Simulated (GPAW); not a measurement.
# YSb (Fm-3m) in GPAW: equation of state with r2SCAN

Aim: the equation of state of YSb with r2SCAN.

All numbers are computed with GPAW 26.7.0; they aren't measurements. Logs are shortened: lines on timing, memory, paths and dates and some standing lists are left out, and cuts for length are marked. The log counts tension as positive stress, the text compression.

**1. Starting point**

The structure is cubic, space group Fm-3m (No. 225). Conventional cell: a = 6.190 Å, b = 6.190 Å, c = 6.190 Å, α = 90.00°, β = 90.00°, γ = 90.00°. Sb (site symmetry m-3m) is surrounded by 6 Y at 3.10 Å. Y (site symmetry m-3m) is surrounded by 6 Sb at 3.10 Å.

**2. Equation of state, r2SCAN**

run.py reads:

```python
from ase import Atoms
from ase.eos import EquationOfState
from ase.io import Trajectory
from ase.units import GPa
from gpaw import GPAW, PW

atoms = Atoms(['Sb', 'Y'],
              cell=[[0.0, 3.095, 3.095],
                    [3.095, 0.0, 3.095],
                    [3.095, 3.095, 0.0]],
              scaled_positions=[[0.0, 0.0, 0.0],
                                [0.5, 0.5, 0.5]],
              pbc=True)

traj = Trajectory('eos.traj', 'w')
volumes, energies = [], []
for x in [0.94, 0.96, 0.98, 1.0, 1.02, 1.04, 1.06]:
    a = atoms.copy()
    a.set_cell(atoms.cell * x**(1 / 3), scale_atoms=True)
    calc = GPAW(mode=PW(600),
                xc='MGGA_X_R2SCAN+MGGA_C_R2SCAN',
                kpts={'size': (8, 8, 8), 'gamma': True},
                occupations={'name': 'fermi-dirac', 'width': 0.05},
                nbands=24,
                convergence={'density': 1e-05, 'energy': 1e-05},
                maxiter=150,
                txt=f'eos-{x:.2f}.txt')
    a.calc = calc
    energies.append(a.get_potential_energy(force_consistent=True))
    volumes.append(a.get_volume())
    p = -a.get_stress()[:3].mean() / GPa
    calc.write(f'eos-{x:.2f}.gpw')
    traj.write(a)
    print(f'{x:.2f} {volumes[-1]:10.4f} A^3 {energies[-1]:14.6f} eV {p:9.3f} GPa', flush=True)

v0, e0, B = EquationOfState(volumes, energies, eos='birchmurnaghan').fit()
print(f'V0 = {v0:.4f} A^3, E0 = {e0:.6f} eV, B0 = {B / GPa:.2f} GPa')
```

Potentials or basis: GPAW PAW data sets (gpaw-data 1.2.1), pw.

Started as:

```
$ OMP_NUM_THREADS=1 python run.py
```

The program printed:

```text
__  _  _
 | _ |_)|_||  |
 |__||  | ||/\| - 26.7.0

Input parameters:
  mode=PW(ecut=600.0),
  convergence={'density': 1e-05, 'energy': 1e-05},
  kpts=MonkhorstPack(size=(8, 8, 8), gamma=True),
  maxiter=150,
  nbands=24,
  occupations=Occupations(name='fermi-dirac', width=0.05),
  xc=XC(name='MGGA_X_R2SCAN+MGGA_C_R2SCAN')

Diagonalizing LCAO Hamiltonian
Converting LCAO to pw mode

                Y

       Sb

Atoms  # Å, Bohr magnetons
|   | symbol |        x |        y |        z |    initial magnetic moments |
|---|--------|----------|----------|----------|-----------------------------|
| 0 |     Sb | 0.000000 | 0.000000 | 0.000000 | ( 0.0000,  0.0000,  0.0000) |
| 1 |      Y | 3.031819 | 3.031819 | 3.031819 | ( 0.0000,  0.0000,  0.0000) |

Unit cell  # Å
| periodic |        x |        y |        z |  lengths |    angles |
|----------|----------|----------|----------|----------|-----------|
|      yes | 0.000000 | 3.031819 | 3.031819 | 4.287640 | 60.000000 |
|      yes | 3.031819 | 0.000000 | 3.031819 | 4.287640 | 60.000000 |
|      yes | 3.031819 | 3.031819 | 0.000000 | 4.287640 | 60.000000 |

Number of symmetries: 48
Symmetry operations  # r_c * U_cc + t_c -> r_c
|    | kind |            matrix            |
|----|------|------------------------------|
|  0 |  σ   |  1, 0, 0,  1, 0,-1,  1,-1, 0 |
|  1 |  C2  |  1, 0, 0,  1,-1, 0,  1, 0,-1 |
|  2 |  E   |  1, 0, 0,  0, 1, 0,  0, 0, 1 |
|  3 |  σ   |  1, 0, 0,  0, 0, 1,  0, 1, 0 |
|  4 |  C4  |  1, 0,-1,  1, 0, 0,  1,-1, 0 |
|  5 |  S6  |  1, 0,-1,  1,-1, 0,  1, 0, 0 |
|  6 |  σ   |  1, 0,-1,  0, 1,-1,  0, 0,-1 |
|  7 |  C3  |  1, 0,-1,  0, 0,-1,  0, 1,-1 |
|  8 |  S6  |  1,-1, 0,  1, 0, 0,  1, 0,-1 |
|  9 |  C4  |  1,-1, 0,  1, 0,-1,  1, 0, 0 |
| 10 |  C3  |  1,-1, 0,  0,-1, 1,  0,-1, 0 |
| 11 |  σ   |  1,-1, 0,  0,-1, 0,  0,-1, 1 |
| 12 |  σ   |  0, 1, 0,  1, 0, 0,  0, 0, 1 |
| 13 |  C4  |  0, 1, 0,  0, 1,-1, -1, 1, 0 |
| 14 |  C3  |  0, 1, 0,  0, 0, 1,  1, 0, 0 |
| 15 |  S6  |  0, 1, 0, -1, 1, 0,  0, 1,-1 |
| 16 |  C2  |  0, 1,-1,  1, 0,-1,  0, 0,-1 |
| 17 |  σ   |  0, 1,-1,  0, 1, 0, -1, 1, 0 |
| 18 |  S4  |  0, 1,-1,  0, 0,-1,  1, 0,-1 |
| 19 |  C4  |  0, 1,-1, -1, 1, 0,  0, 1, 0 |
| 20 |  C3  |  0, 0, 1,  1, 0, 0,  0, 1, 0 |
| 21 |  σ   |  0, 0, 1,  0, 1, 0,  1, 0, 0 |
| 22 |  S6  |  0, 0, 1,  0,-1, 1, -1, 0, 1 |
| 23 |  C4  |  0, 0, 1, -1, 0, 1,  0,-1, 1 |
| 24 |  S4  |  0, 0,-1,  1, 0,-1,  0, 1,-1 |
| 25 |  C3  |  0, 0,-1,  0, 1,-1,  1, 0,-1 |
| 26 |  C2  |  0, 0,-1,  0,-1, 0, -1, 0, 0 |
| 27 |  S6  |  0, 0,-1, -1, 0, 0,  0,-1, 0 |
| 28 |  S4  |  0,-1, 1,  1,-1, 0,  0,-1, 0 |
| 29 |  C4  |  0,-1, 1,  0, 0, 1, -1, 0, 1 |
| 30 |  C2  |  0,-1, 1,  0,-1, 0,  1,-1, 0 |
| 31 |  σ   |  0,-1, 1, -1, 0, 1,  0, 0, 1 |
| 32 |  C3  |  0,-1, 0,  1,-1, 0,  0,-1, 1 |
| 33 |  S6  |  0,-1, 0,  0, 0,-1, -1, 0, 0 |
| 34 |  S4  |  0,-1, 0,  0,-1, 1,  1,-1, 0 |
| 35 |  C2  |  0,-1, 0, -1, 0, 0,  0, 0,-1 |
| 36 |  C2  | -1, 1, 0,  0, 1, 0,  0, 1,-1 |
| 37 |  S6  | -1, 1, 0,  0, 1,-1,  0, 1, 0 |
| 38 |  S4  | -1, 1, 0, -1, 0, 1, -1, 0, 0 |
| 39 |  C3  | -1, 1, 0, -1, 0, 0, -1, 0, 1 |
| 40 |  S6  | -1, 0, 1,  0, 0, 1,  0,-1, 1 |
| 41 |  C2  | -1, 0, 1,  0,-1, 1,  0, 0, 1 |
| 42 |  C3  | -1, 0, 1, -1, 1, 0, -1, 0, 0 |
| 43 |  S4  | -1, 0, 1, -1, 0, 0, -1, 1, 0 |
| 44 |  C2  | -1, 0, 0,  0, 0,-1,  0,-1, 0 |
| 45 |  i   | -1, 0, 0,  0,-1, 0,  0, 0,-1 |
| 46 |  σ   | -1, 0, 0, -1, 1, 0, -1, 0, 1 |
| 47 |  C2  | -1, 0, 0, -1, 0, 1, -1, 1, 0 |

BZ-sampling:
  Number of BZ points: 512
  Number of IBZ points: 29

  Monkhorst-Pack size: [8, 8, 8]
  Monkhorst-Pack shift: [0.0625, 0.0625, 0.0625]

K-points  # in reciprocal-cell coordinates
|     |                                coordinates |     weight |
|-----|--------------------------------------------|------------|
|   0 | (  0.00000000,   0.00000000,   0.00000000) | 0.00195312 |
|   1 | (  0.12500000,   0.12500000,   0.00000000) | 0.01171875 |
|   2 | (  0.12500000,   0.12500000,   0.12500000) | 0.01562500 |
|   3 | (  0.25000000,   0.12500000,   0.12500000) | 0.02343750 |
|   4 | (  0.25000000,   0.25000000,   0.00000000) | 0.01171875 |
|   5 | (  0.25000000,   0.25000000,   0.12500000) | 0.04687500 |
|   6 | (  0.25000000,   0.25000000,   0.25000000) | 0.01562500 |
|   7 | (  0.37500000,   0.25000000,  -0.37500000) | 0.04687500 |
|   8 | (  0.37500000,   0.25000000,   0.12500000) | 0.04687500 |
|   9 | (  0.37500000,   0.25000000,   0.25000000) | 0.04687500 |
| ... |                                            |            |
|  28 | (  0.50000000,   0.50000000,   0.50000000) | 0.00781250 |

Plane wave coefficients: 1880
Cutoff: 600.0 eV

Spin-components: 1 (collinear spins)
Bands:           24
Projectors:      12
Spin-degeneracy: 2
Datatype:        complex128

Parallelization:
  kpt:    1
  domain: 1
  band:   1

Density:
  Valence electrons: 26.0
  Components: 1
  Grid points: [25 25 25]
  Charge: 0.0  # |e|

Potential:
  Grid points: [25 25 25]

species:
  Sb:
    name:    Antimony
    Z:       51.0
    valence: 15
    core:    36
    charge:  0.0  # [|e|]
    compensation charges:
      type: gauss
      rc: 0.36  # [Å]
      lmax: 2
    cutoffs:
      filter: 2.23  # [Å]
      core: 2.23  # [Å]
    projectors
    | kind |    occ | energy [eV] | rcut [Å] |
    |------|--------|-------------|----------|
    |   5s |  2.000 |     -12.815 |    1.154 |
    |   5p |  3.000 |      -4.830 |    1.233 |
    |   4d | 10.000 |     -33.514 |    1.196 |
    |    s |        |      14.396 |    1.154 |
    |    p |        |      22.381 |    1.233 |
    |    d |        |      -6.303 |    1.196 |

    Using partial waves for Sb as LCAO basis

  Y:
    name:    Yttrium
    Z:       39.0
    valence: 11
    core:    28
    charge:  0.0  # [|e|]
    compensation charges:
      type: gauss
      rc: 0.40  # [Å]
      lmax: 2
    cutoffs:
      filter: 2.39  # [Å]
      core: 1.70  # [Å]
    projectors
    | kind |    occ | energy [eV] | rcut [Å] |
    |------|--------|-------------|----------|
    |   4s |  2.000 |     -47.973 |    1.328 |
    |   5s |  2.000 |      -4.101 |    1.328 |
    |   4p |  6.000 |     -27.921 |    1.318 |
    |   5p |  0.000 |      -1.441 |    1.318 |
    |   4d |  1.000 |      -2.517 |    1.286 |
    |    d |        |      24.695 |    1.286 |

    Using partial waves for Y as LCAO basis

Reference energy: -268372.942181  # eV

eigensolver:
  PPCG
  Converge bands: occupied
  niter=2

density mixing:
  MSR1-Mixer
  Pratt-step length: 0.05
  Maximum mixing coefficient: 0.75
  Old densities: 10
  SVD Regularization: 0.005
  Good broyden scale: 1.0
  Trust region scale: 1.0
  Backstep threshold: 4.0
  History deletion threshold: 6.0
  Fourier metric: weight=20.0, sigma=0.015

occupation numbers:
  Fermi-Dirac:
    width: 0.0500  # eV

poisson solver:
  ecut: 4800.0  # eV

xc functional:
  name: MGGA_X_R2SCAN+MGGA_C_R2SCAN with 2 nearest neighbor stencil

convergence criteria:
[... 6 lines left out ...]
|iter     | |      energy | eigst |  dens |
|---------|-|-------------|-------|-------|
|iter:   1| |  -42.427206 | +0.13 |       |
|iter:   2| |  -37.970981 | -1.14 | -1.37 |
|iter:   3| |-139794.227392 | +4.79 | -1.33 |
|iter:   4| |    5.193626 | +3.47 | +1.30 |
|iter:   5| |  -37.767483 | +1.17 | -0.71 |
|iter:   6| |  -37.933810 | -0.46 | -1.82 |
|iter:   7| |  -37.940896 | -1.83 | -2.12 |
|iter:   8| |  -37.938976 | -3.29 | -2.29 |
|iter:   9| |  -37.939200 | -4.32 | -2.75 |
|iter:  10| |  -37.939133c| -5.52 | -2.99 |
|iter:  11| |  -37.939121c| -6.68 | -3.21 |
|iter:  12| |  -37.939109c| -6.72 | -3.35 |
|iter:  13| |  -37.939105c| -6.82 | -3.60 |
|iter:  14| |  -37.939102c| -6.86 | -3.86 |
|iter:  15| |  -37.939102c| -7.95c| -4.70 |
|iter:  16| |  -37.939101c| -8.66c| -5.95c|

Converged in 16 steps
Energy contributions relative to reference atoms: (reference = -268372.942181)

Energy contributions:
  Kinetic:           6.093869
  Coulomb:          -5.124068
  Zero:             -0.269458
  External:          0.000000
  Xc:              -38.638317
  Entropy:          -0.002256
  Spinorbit:         0.000000
  ----------------------------
  Free energy:     -37.940229
  Extrapolated:    -37.939101

dipole moment: (-21.826901, -21.826901, -21.826901)  # |e|*Ang

Fermi level: 7.378
Eigenvalues  # (at kpt = [0.000, 0.000, 0.000])
| band index |      eig [eV] | occ [0-2] |
|------------|---------------|-----------|
|          0 |       -36.861 |     2.000 |
|        ... |               |           |
|          2 |       -21.321 |     2.000 |
|          3 |       -21.284 |     2.000 |
|          4 |       -21.284 |     2.000 |
|          5 |       -21.284 |     2.000 |
|          6 |       -16.187 |     2.000 |
|          7 |       -16.187 |     2.000 |
[... 8 lines left out ...]
|         16 |         9.313 |     0.000 |
|         17 |         9.313 |     0.000 |
|        ... |               |           |
|         23 |        20.384 |     0.000 |

No gap
No difference between direct/indirect transitions

Stress tensor  # eV/Ang^3
|         x |         y |         z |
|-----------|-----------|-----------|
| -0.031403 |  0.000000 | -0.000000 |
|  0.000000 | -0.031403 |  0.000000 |
| -0.000000 |  0.000000 | -0.031403 |

# Writing to eos-0.94.gpw (mode='')
```

Wall time 12 min (1 thread of Arm Neoverse V2, shared host); peak memory 1.2 GiB.

What came out:

| Property | Result |
| --- | --- |
| Equilibrium volume | 29.90 Å³/atom (rough: see the caveat) |
| Bulk modulus | 63 GPa (rough) |

Energy against volume, from the lowest point:
```
volume (Å³/atom)  energy (meV/atom)
          27.868              29.93
          28.461              14.22
          29.054               4.44
          29.647               0.00
          30.240               0.38
          30.833               4.97
          31.426              13.72
```

Caveat: the PAW data sets were made with another functional, which shifts forces and pressure a little.
